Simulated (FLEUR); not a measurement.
# AgBr (Fm-3m) in FLEUR: settings compared, part 2 of 2

FLEUR MaX-R8.1 (patched build s14). Earlier steps stand in the parts before.

### 3 Single point, PBE+D3+U, collinear spin, ferromagnetic start, spin-orbit coupling (cell strained at random at fixed volume)

File inp.xml:

```xml
<?xml version="1.0" encoding="UTF-8" standalone="no"?>
<fleurInput fleurInputVersion="0.39">
   <comment>
      AgBr                                                                                                
   </comment>
   <calculationSetup>
      <cutoffs Kmax="3.8" Gmax="11.8" GmaxXC="11.8" numbands="all"/>
      <scfLoop itmax="100" minDistance="0.0002" maxIterBroyd="50" imix="Anderson" alpha="0.05" precondParam="0.0" spinf="2.0"/>
      <coreElectrons ctail="T" frcor="F" kcrel="0" coretail_lmax="0"/>
      <xcFunctional name="pbe" relativisticCorrections="F"/>
      <magnetism jspins="2"/>
      <soc l_soc="T" theta="0.0" phi="0.0" spav="F"/>
      <expertModes spex="0" secvar="F" vdW="D3"/>
      <geometryOptimization l_f="F" forcealpha="1.0" forcemix="BFGS" epsdisp="0.00001" epsforce="0.00001"/>
      <ldaU l_linMix="F" mixParam="0.05" spinf="1.0"/>
   </calculationSetup>
   <cell>
      <bzIntegration valenceElectrons="36.0" mode="gauss" fermiSmearingEnergy="0.00073499">
         <kPointListSelection listName="default-1"/>
         <!-- k-points included here -->
         <xi:include xmlns:xi="http://www.w3.org/2001/XInclude" href="kpts.xml"> </xi:include>
      </bzIntegration>
      <!-- symmetry operations included here -->
      <xi:include xmlns:xi="http://www.w3.org/2001/XInclude" href="sym.xml"> </xi:include>
      <bulkLattice scale="1.0">
         <bravaisMatrix>
            <row-1>   -0.0383954553996228     5.4379477057416947     5.4472791733449686</row-1>
            <row-2>    5.3725518434737873    -0.0374335848022014     5.4463173027475484</row-2>
            <row-3>    5.3448541276655241     5.4092881193360105    -0.0097377587200638</row-3>
         </bravaisMatrix>
      </bulkLattice>
   </cell>
   <atomSpecies>
      <species name="Silver (Ag.500" element="Ag" atomicNumber="47">
         <mtSphere radius="2.66" gridPoints="879" logIncrement="0.015"/>
         <atomicCutoffs lmax="11" lnonsphr="8"/>
         <electronConfig flipSpins="F">
            <coreConfig>(1s1/2) (2s1/2) (2p1/2) (2p3/2) (3s1/2) (3p1/2) (3p3/2) (3d3/2) (3d5/2)</coreConfig>
            <valenceConfig>(4s1/2) (4p1/2) (4p3/2) (5s1/2) (4d3/2) (4d5/2)</valenceConfig>
            <stateOccupation state="(5s1/2)" spinUp="0.75" spinDown="0.25"/>
         </electronConfig>
         <energyParameters s="5" p="5" d="4" f="4"/>
         <ldaU l="2" U="1" J="0.5" l_amf="F"/>
         <lo type="SCLO" l="0" n="4" eDeriv="0"/>
         <lo type="SCLO" l="1" n="4" eDeriv="0"/>
         <lo type="SCLO" l="1" n="4" eDeriv="1"/>
         <lo type="SCLO" l="3" n="4" eDeriv="2"/>
      </species>
      <species name="Bromine (Br)" element="Br" atomicNumber="35">
         <mtSphere radius="2.29" gridPoints="757" logIncrement="0.016"/>
         <atomicCutoffs lmax="9" lnonsphr="7"/>
         <electronConfig flipSpins="F">
            <coreConfig>(1s1/2) (2s1/2) (2p1/2) (2p3/2) (3s1/2) (3p1/2) (3p3/2)</coreConfig>
            <valenceConfig>(3d3/2) (3d5/2) (4s1/2) (4p1/2) (4p3/2)</valenceConfig>
            <stateOccupation state="(4p1/2)" spinUp="0.833333" spinDown="0.833333"/>
            <stateOccupation state="(4p3/2)" spinUp="1.666667" spinDown="1.666667"/>
         </electronConfig>
         <energyParameters s="4" p="4" d="4" f="4"/>
         <lo type="SCLO" l="2" n="3" eDeriv="0"/>
         <lo type="SCLO" l="2" n="3" eDeriv="1"/>
         <lo type="SCLO" l="0" n="4" eDeriv="2"/>
         <lo type="SCLO" l="1" n="4" eDeriv="2"/>
         <lo type="SCLO" l="3" n="4" eDeriv="2"/>
      </species>
   </atomSpecies>
   <atomGroups>
      <atomGroup species="Silver (Ag.500">
         <relPos label="                   1">.0000000000 .0000000000 .0000000000</relPos>
         <force calculate="T" relaxXYZ="TTT"/>
      </atomGroup>
      <atomGroup species="Bromine (Br)">
         <relPos label="                   2">1.000/2.000 1.000/2.000 1.000/2.000</relPos>
         <force calculate="T" relaxXYZ="TTT"/>
      </atomGroup>
   </atomGroups>
   <output dos="F" band="F" slice="F">
      <checks vchk="F" cdinf="F"/>
      <bandDOS minEnergy="-.5*Htr" maxEnergy="0.5*Htr" sigma="0.015" storeEVData="T"/>
      <vacuumDOS vacdos="F" integ="F" star="F" nstars="0" locx1="0.0" locy1="0.0" locx2="0.0" locy2="0.0" nstm="0" tworkf="0.0"/>
      <unfoldingBand unfoldBand="F" supercellX="1" supercellY="1" supercellZ="1"/>
      <plotting iplot="0" polar="F">
         <plot TwoD="T" vec1="  1.0  0.0  0.0" vec2="  0.0  1.0  0.0" vec3="  0.0  0.0  1.0" zero="  0.0  0.0  0.0" file="plot"/>
      </plotting>
      <chargeDensitySlicing numkpt="0" minEigenval="0.0" maxEigenval="0.0" nnne="0" pallst="F"/>
      <specialOutput eonly="F"/>
      <magneticCircularDichroism mcd="F" energyLo="-10.0" energyUp="0.0"/>
   </output>
  <!-- We include the file relax.xml here to enable relaxations (see documentation) -->
  <xi:include xmlns:xi="http://www.w3.org/2001/XInclude" href="relax.xml"> <xi:fallback/> </xi:include>
</fleurInput>
```

File crystal.txt:

```
AgBr
&input cartesian=F /
-0.0203180000  2.8776380000  2.8825760000
2.8430320000  -0.0198090000  2.8820670000
2.8283750000  2.8624720000  -0.0051530000
1.8897261246
1.0 1.0 1.0

2
47 0.0000000000  0.0000000000  0.0000000000 : 0.500
35 0.5000000000  0.5000000000  0.5000000000

&soc 0.0 0.0 /
&kpt div1=4 div2=4 div3=4 gamma=T /
```

Potentials or basis: all-electron, FLAPW.

Command:

```bash
> inpgen -f crystal.txt -profile fastHighL
> # inp.xml edited to the form shown
> fleur
```

Run time: 4.5 min. Hardware: 1 thread of Intel Xeon 6975P-C (Granite Rapids), shared host; peak memory 0.33 GiB.

The run converged, but runs of this kind are known to go wrong with this program or these potentials, so none of its numbers is taken as a property of the crystal.

Caveat: the k mesh is coarse (spacing up to 0.48 Å⁻¹), so the values aren't converged; this program's D3 term has one parameter set for all functionals and differs from the reference program's by some per cent or more.

### 4 Equation of state, PBE, 22.22 Å³/atom (volume scaled by 0.94)

File inp.xml:

```xml
<?xml version="1.0" encoding="UTF-8" standalone="no"?>
<fleurInput fleurInputVersion="0.39">
   <comment>
      AgBr                                                                                                
   </comment>
   <calculationSetup>
      <cutoffs Kmax="3.8" Gmax="11.8" GmaxXC="11.8" numbands="0"/>
      <scfLoop itmax="60" minDistance="0.00001" maxIterBroyd="15" imix="Anderson" alpha="0.05" precondParam="0.0" spinf="2.0" sdNocoIR="T"/>
      <coreElectrons ctail="T" frcor="F" kcrel="0" coretail_lmax="0"/>
      <xcFunctional name="pbe" relativisticCorrections="F"/>
      <magnetism jspins="1"/>
      <soc l_soc="F" theta="0.0" phi="0.0" spav="F"/>
      <expertModes spex="0" secvar="F"/>
      <geometryOptimization l_f="F" forcealpha="1.0" forcemix="BFGS" epsdisp="0.0005" epsforce="0.0002"/>
      <ldaU l_linMix="F" mixParam="0.05" spinf="1.0"/>
   </calculationSetup>
   <cell>
      <bzIntegration valenceElectrons="36.0" mode="hist" fermiSmearingEnergy="0.00183747">
         <kPointListSelection listName="default-1"/>
         <!-- k-points included here -->
         <xi:include xmlns:xi="http://www.w3.org/2001/XInclude" href="kpts.xml"> </xi:include>
      </bzIntegration>
      <!-- symmetry operations included here -->
      <xi:include xmlns:xi="http://www.w3.org/2001/XInclude" href="sym.xml"> </xi:include>
      <bulkLattice scale="0.9795861087">
         <bravaisMatrix>
            <row-1>    0.0000000000000000     5.4237974365206902     5.4237974365206902</row-1>
            <row-2>    5.4237974365206902     0.0000000000000000     5.4237974365206902</row-2>
            <row-3>    5.4237974365206902     5.4237974365206902     0.0000000000000000</row-3>
         </bravaisMatrix>
      </bulkLattice>
   </cell>
   <atomSpecies>
      <species name="Silver (Ag)" element="Ag" atomicNumber="47">
         <mtSphere radius="2.63" gridPoints="879" logIncrement="0.015"/>
         <atomicCutoffs lmax="11" lnonsphr="8"/>
         <electronConfig flipSpins="F">
            <coreConfig>(1s1/2) (2s1/2) (2p1/2) (2p3/2) (3s1/2) (3p1/2) (3p3/2) (3d3/2) (3d5/2)</coreConfig>
            <valenceConfig>(4s1/2) (4p1/2) (4p3/2) (5s1/2) (4d3/2) (4d5/2)</valenceConfig>
            <stateOccupation state="(5s1/2)" spinUp="0.500000" spinDown="0.500000"/>
         </electronConfig>
         <energyParameters s="5" p="5" d="4" f="4"/>
         <lo type="SCLO" l="0" n="4" eDeriv="0"/>
         <lo type="SCLO" l="1" n="4" eDeriv="0"/>
         <lo type="SCLO" l="1" n="4" eDeriv="1"/>
         <lo type="SCLO" l="2" n="4" eDeriv="2"/>
         <lo type="SCLO" l="3" n="4" eDeriv="2"/>
      </species>
      <species name="Bromine (Br)" element="Br" atomicNumber="35">
         <mtSphere radius="2.24" gridPoints="763" logIncrement="0.016"/>
         <atomicCutoffs lmax="9" lnonsphr="7"/>
         <electronConfig flipSpins="F">
            <coreConfig>(1s1/2) (2s1/2) (2p1/2) (2p3/2) (3s1/2) (3p1/2) (3p3/2)</coreConfig>
            <valenceConfig>(3d3/2) (3d5/2) (4s1/2) (4p1/2) (4p3/2)</valenceConfig>
            <stateOccupation state="(4p1/2)" spinUp="0.833333" spinDown="0.833333"/>
            <stateOccupation state="(4p3/2)" spinUp="1.666667" spinDown="1.666667"/>
         </electronConfig>
         <energyParameters s="4" p="4" d="4" f="4"/>
         <lo type="SCLO" l="2" n="3" eDeriv="0"/>
         <lo type="SCLO" l="2" n="3" eDeriv="1"/>
         <lo type="SCLO" l="0" n="4" eDeriv="2"/>
         <lo type="SCLO" l="1" n="4" eDeriv="2"/>
         <lo type="SCLO" l="3" n="4" eDeriv="2"/>
      </species>
   </atomSpecies>
   <atomGroups>
      <atomGroup species="Silver (Ag)">
         <relPos label="                   1">.0000000000 .0000000000 .0000000000</relPos>
         <force calculate="T" relaxXYZ="TTT"/>
      </atomGroup>
      <atomGroup species="Bromine (Br)">
         <relPos label="                   2">1.000/2.000 1.000/2.000 1.000/2.000</relPos>
         <force calculate="T" relaxXYZ="TTT"/>
      </atomGroup>
   </atomGroups>
   <output dos="F" band="F" slice="F">
      <checks vchk="F" cdinf="F"/>
      <bandDOS minEnergy="-.5*Htr" maxEnergy="0.5*Htr" sigma="0.015" storeEVData="T"/>
      <vacuumDOS vacdos="F" integ="F" star="F" nstars="0" locx1="0.0" locy1="0.0" locx2="0.0" locy2="0.0" nstm="0" tworkf="0.0"/>
      <unfoldingBand unfoldBand="F" supercellX="1" supercellY="1" supercellZ="1"/>
      <plotting iplot="0" polar="F">
         <plot TwoD="T" vec1="  1.0  0.0  0.0" vec2="  0.0  1.0  0.0" vec3="  0.0  0.0  1.0" zero="  0.0  0.0  0.0" file="plot"/>
      </plotting>
      <chargeDensitySlicing numkpt="0" minEigenval="0.0" maxEigenval="0.0" nnne="0" pallst="F"/>
      <specialOutput eonly="F"/>
      <moessbauerParams electricFieldGradient="T" isomerShift="T" coreHyperfine="T" valenceHyperfine="T"/>
      <magneticCircularDichroism mcd="F" energyLo="-10.0" energyUp="0.0"/>
   </output>
  <!-- We include the file relax.xml here to enable relaxations (see documentation) -->
  <xi:include xmlns:xi="http://www.w3.org/2001/XInclude" href="relax.xml"> <xi:fallback/> </xi:include>
</fleurInput>
```

Potentials or basis: all-electron, FLAPW.

Command:

```bash
> inpgen -f crystal.txt -profile fastHighL
> # inp.xml edited to the form shown
> fleur_MPI
```

Standard output:

```text
Welcome to FLEUR        (www.flapw.de)
      MaX-Release 8.1          (www.max-centre.eu)

 ========== k-point set info ==========
 Selected k-point list: default-1
 k-point list type: mesh
 8 x 8 x 8
 Number of k points: 29

 ------------Calculation Setup---------------------------
 Number of MPI-tasks      :            1
 Number of PE/node        :            1
 Number of OMP-threads    :            1
 Most efficient MPI parallelization for:
           1          29
 Additional eigenvalue parallelization possible
 Number of basis functions:          360
 Approximate size of matrices (H+S) per k-point:         0.002 GB
 --------------------------------------------------------
 Iteration:     1   Distance:       4.16318884 me/bohr^3
 Iteration:     2   Distance:       3.73373537 me/bohr^3
 Iteration:     3   Distance:       2.33000812 me/bohr^3
 Iteration:     4   Distance:       0.92785194 me/bohr^3
 Iteration:     5   Distance:       0.70015301 me/bohr^3
 Iteration:     6   Distance:       0.22587734 me/bohr^3
 Iteration:     7   Distance:       0.12322901 me/bohr^3
 Iteration:     8   Distance:       0.04208598 me/bohr^3
 Iteration:     9   Distance:       0.00472019 me/bohr^3
 Iteration:    10   Distance:       0.00404955 me/bohr^3
 Iteration:    11   Distance:       0.00031363 me/bohr^3
 Iteration:    12   Distance:       0.00028515 me/bohr^3
 Iteration:    13   Distance:       0.00002356 me/bohr^3
 Iteration:    14   Distance:       0.00000443 me/bohr^3

 ********************************************************************
 Run finished successfully
 Stop message:
   all done
 ********************************************************************
```

out.xml (last iteration):

```text
<iteration numberForCurrentRun="   14" overallNumber="   14">
         <energyParameters units="Htr">
            <atomicEP atomType="1" spin="1" branch="5s" branchLowest="-3.12" branchHighest="1.22" value="0.1623730982"/>
            <atomicEP atomType="1" spin="1" branch="5p" branchLowest="-1.77" branchHighest="1.83" value="0.3153369562"/>
            <atomicEP atomType="1" spin="1" branch="4d" branchLowest="-12.79" branchHighest="0.20" value="0.0974409152"/>
            <atomicEP atomType="1" spin="1" branch="4f" branchLowest="-9.99" branchHighest="2.11" value="0.6250994630"/>
[... 124 lines left out ...]
            </atomTypeDependentContributions>
            <tkbTimesEntropy value="0.0000005627"/>
            <freeEnergy value="-7923.9753279463"/>
            <extrapolationTo0K value="-7923.9753276650"/>
         </totalEnergy>
         <densityConvergence units="me/bohr^3">
            <chargeDensity spin="1" distance="0.0000044262"/>
         </densityConvergence>
      </iteration>
```

Run time: 27 s. Hardware: 1 thread of Arm Neoverse V1, shared host; peak memory 0.07 GiB.

What came out:

| Quantity | Value |
| --- | --- |
| Free energy | -215622.3533 eV |
| Band gap on the k mesh | 0.67 eV, indirect (least direct gap 2.84 eV) |
| Valence electrons inside the program's atomic spheres | Ag 17.92; Br 15.03 (radii Ag 2.63, Br 2.24 bohr) |

Caveat: the plane-wave cutoff is short for the semicore states, which can make moduli rough.

### 5 Equation of state, PBE, 22.70 Å³/atom (volume scaled by 0.96)

Changes to inp.xml since step 4:

```diff
@@ -24,3 +24,3 @@
       <xi:include xmlns:xi="http://www.w3.org/2001/XInclude" href="sym.xml"> </xi:include>
-      <bulkLattice scale="0.9795861087">
+      <bulkLattice scale="0.9864848297">
          <bravaisMatrix>
```

Command:

```bash
> inpgen -f crystal.txt -profile fastHighL
> # inp.xml edited to the form shown
> fleur_MPI
```

Run time: 27 s. Hardware: 1 thread of Arm Neoverse V1, shared host; peak memory 0.07 GiB.

Results (log left out):

| Quantity | Value |
| --- | --- |
| Free energy | -215622.3847 eV |
| Band gap on the k mesh | 0.67 eV, indirect (least direct gap 2.75 eV) |
| Valence electrons inside the program's atomic spheres | Ag 17.90; Br 15.03 (radii Ag 2.63, Br 2.24 bohr) |

Caveat: the plane-wave cutoff is short for the semicore states, which can make moduli rough.

### 6 Equation of state, PBE, 23.17 Å³/atom (volume scaled by 0.98)

Changes to inp.xml since step 5:

```diff
@@ -24,3 +24,3 @@
       <xi:include xmlns:xi="http://www.w3.org/2001/XInclude" href="sym.xml"> </xi:include>
-      <bulkLattice scale="0.9864848297">
+      <bulkLattice scale="0.9932883884">
          <bravaisMatrix>
```

Potentials or basis: all-electron, FLAPW.

Command:

```bash
> inpgen -f crystal.txt -profile fastHighL
> # inp.xml edited to the form shown
> fleur_MPI
```

Run time: 29 s. Hardware: 1 thread of Arm Neoverse V1, shared host; peak memory 0.07 GiB.

The run converged. Its results:

```yaml
Free_energy: -215622.4081 eV
Band_gap_on_the_k_mesh: 0.67 eV, indirect (least direct gap 2.68 eV)
Valence_electrons_inside_the_program's_atomic_spheres: Ag 17.88; Br 15.02 (radii Ag 2.63, Br 2.24 bohr)
```

Caveat: the plane-wave cutoff is short for the semicore states, which can make moduli rough.

### 7 Equation of state, PBE, 23.64 Å³/atom

Changes to inp.xml since step 6:

```diff
@@ -24,3 +24,3 @@
       <xi:include xmlns:xi="http://www.w3.org/2001/XInclude" href="sym.xml"> </xi:include>
-      <bulkLattice scale="0.9932883884">
+      <bulkLattice scale="1.0000000000">
          <bravaisMatrix>
```

Command:

```bash
> inpgen -f crystal.txt -profile fastHighL
> # inp.xml edited to the form shown
> fleur_MPI
```

It took 32 s on 1 thread of Arm Neoverse V1, shared host; peak memory 0.07 GiB.

Results (log left out):

- Free energy: -215622.4247 eV
- Band gap on the k mesh: 0.67 eV, indirect (least direct gap 2.61 eV)
- Valence electrons inside the program's atomic spheres: Ag 17.86; Br 15.01 (radii Ag 2.63, Br 2.24 bohr)

Caveat: the plane-wave cutoff is short for the semicore states, which can make moduli rough.

### 8 Equation of state, PBE, 24.12 Å³/atom (volume scaled by 1.02)

Changes to inp.xml since step 7:

```diff
@@ -24,3 +24,3 @@
       <xi:include xmlns:xi="http://www.w3.org/2001/XInclude" href="sym.xml"> </xi:include>
-      <bulkLattice scale="1.0000000000">
+      <bulkLattice scale="1.0066227096">
          <bravaisMatrix>
```

Command:

```bash
> inpgen -f crystal.txt -profile fastHighL
> # inp.xml edited to the form shown
> fleur_MPI
```

Wall time 35 s (1 thread of Arm Neoverse V1, shared host); peak memory 0.07 GiB.

It converged, with:

```yaml
Free_energy: -215622.4356 eV
Band_gap_on_the_k_mesh: 0.67 eV, indirect (least direct gap 2.54 eV)
Valence_electrons_inside_the_program's_atomic_spheres: Ag 17.84; Br 15.00 (radii Ag 2.63, Br 2.24 bohr)
```

Caveat: the plane-wave cutoff is short for the semicore states, which can make moduli rough.

### 9 Equation of state, PBE, 24.59 Å³/atom (volume scaled by 1.04)

Changes to inp.xml since step 8:

```diff
@@ -24,3 +24,3 @@
       <xi:include xmlns:xi="http://www.w3.org/2001/XInclude" href="sym.xml"> </xi:include>
-      <bulkLattice scale="1.0066227096">
+      <bulkLattice scale="1.0131594038">
          <bravaisMatrix>
```

Potentials or basis: all-electron, FLAPW.

Command:

```bash
> inpgen -f crystal.txt -profile fastHighL
> # inp.xml edited to the form shown
> fleur_MPI
```

Wall time 32 s (1 thread of Arm Neoverse V1, shared host); peak memory 0.07 GiB.

It converged, with:

```
Free energy                                           : -215622.4412 eV
Band gap on the k mesh                                : 0.68 eV, indirect (least direct gap 2.48 eV)
Valence electrons inside the program's atomic spheres : Ag 17.83; Br 15.00 (radii Ag 2.63, Br 2.24 bohr)
```

Caveat: the plane-wave cutoff is short for the semicore states, which can make moduli rough.

### 10 Equation of state, PBE, 25.06 Å³/atom (volume scaled by 1.06)

Changes to inp.xml since step 9:

```diff
@@ -24,3 +24,3 @@
       <xi:include xmlns:xi="http://www.w3.org/2001/XInclude" href="sym.xml"> </xi:include>
-      <bulkLattice scale="1.0131594038">
+      <bulkLattice scale="1.0196128224">
          <bravaisMatrix>
```

Command:

```bash
> inpgen -f crystal.txt -profile fastHighL
> # inp.xml edited to the form shown
> fleur_MPI
```

It took 30 s on 1 thread of Arm Neoverse V1, shared host; peak memory 0.07 GiB.

The run converged. Its results:

```yaml
Free_energy: -215622.4420 eV
Band_gap_on_the_k_mesh: 0.69 eV, indirect (least direct gap 2.42 eV)
Valence_electrons_inside_the_program's_atomic_spheres: Ag 17.81; Br 14.99 (radii Ag 2.63, Br 2.24 bohr)
```

Caveat: the plane-wave cutoff is short for the semicore states, which can make moduli rough.

### 11 Equation of state, PBE

This step only gathers the single runs of the series.

Results:

| Item | Value |
| --- | --- |
| Equilibrium volume | 24.93 Å³/atom |
| Bulk modulus | 37 GPa |

Energy against volume, from the lowest point:
```
volume (Å³/atom)  energy (meV/atom)
          22.225              44.36
          22.698              28.62
          23.171              16.94
          23.644               8.63
          24.116               3.18
          24.589               0.38
          25.062               0.00
```

Caveat: the plane-wave cutoff is short for the semicore states, which can make moduli rough. Zero-point motion and thermal expansion aren't in these numbers.
